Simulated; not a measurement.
HfRh₃: pressure against volume, fitted

```yaml
crystal:
  lattice:
    - [3.91100, 0.00000, 0.00000]
    - [0.00000, 3.91100, 0.00000]
    - [0.00000, 0.00000, 3.91100]
  atoms:
    - { symbol: Hf, position: [0.00000, 0.00000, 0.00000] }
    - { symbol: Rh, position: [0.00000, 0.50000, 0.50000] }
    - { symbol: Rh, position: [0.50000, 0.00000, 0.50000] }
    - { symbol: Rh, position: [0.50000, 0.50000, 0.00000] }
```

Atom numbers follow the list: Hf1, Rh2, Rh3, Rh4.

The geometry is COD entry 1537856, unchecked; take it as a test cell.

Spin polarisation is left out, and whether a magnetic state lies lower isn't shown here.

Spin–orbit coupling is left out, though it moves levels of the heavy atoms by tenths of an eV or more.

Theory: DFT, PBEsol, all-electron LAPW, scalar-relativistic.

The runs use a Γ-centred 9×9×9 k mesh, Fermi–Dirac smearing of 0.05 eV, basis error target 0.5 meV/atom, no spin polarisation.

The cell is scaled evenly. Fractional coordinates are held (clamped ions).

| V (Å³/atom) | P (GPa) |
| --- | --- |
| 14.058 | 13.62 |
| 14.357 | 7.43 |
| 14.656 | 1.92 |
| 14.806 | -0.60 |
| 14.956 | -2.99 |
| 15.105 | -5.24 |
| 15.255 | -7.36 |
| 15.554 | -11.25 |

Problem. Fit a third-order Birch–Murnaghan curve to the pressures.

Solution. P = (3B0/2)(y^(7/2) − y^(5/2))[1 + (3/4)(B0′ − 4)(y − 1)] with y = (V0/V)^(2/3) fits within 0.01 GPa for V0 = 14.769 Å³/atom, B0 = 245.6 GPa and B0′ = 4.72.

Problem. Predict the pressure at the withheld volume, 15.853 Å³/atom.

Solution. There y = 0.9539, so the fit gives -14.72 GPa; the run gave -14.71 GPa.

Timing: 9 timed runs behind this (inputs of 4 atoms) took 1.7 to 3.6 min of wall time each (median 1.8 min), on one thread of Arm Neoverse V1 or Arm Neoverse V2. Launch command: `dft run input.yaml --threads 1 --pin off --max-ram 4096MiB --backend cpu --events-out ev --progress --plain --runs-dir out`. The hosts were shared, so the times are rough. The program was a development build.
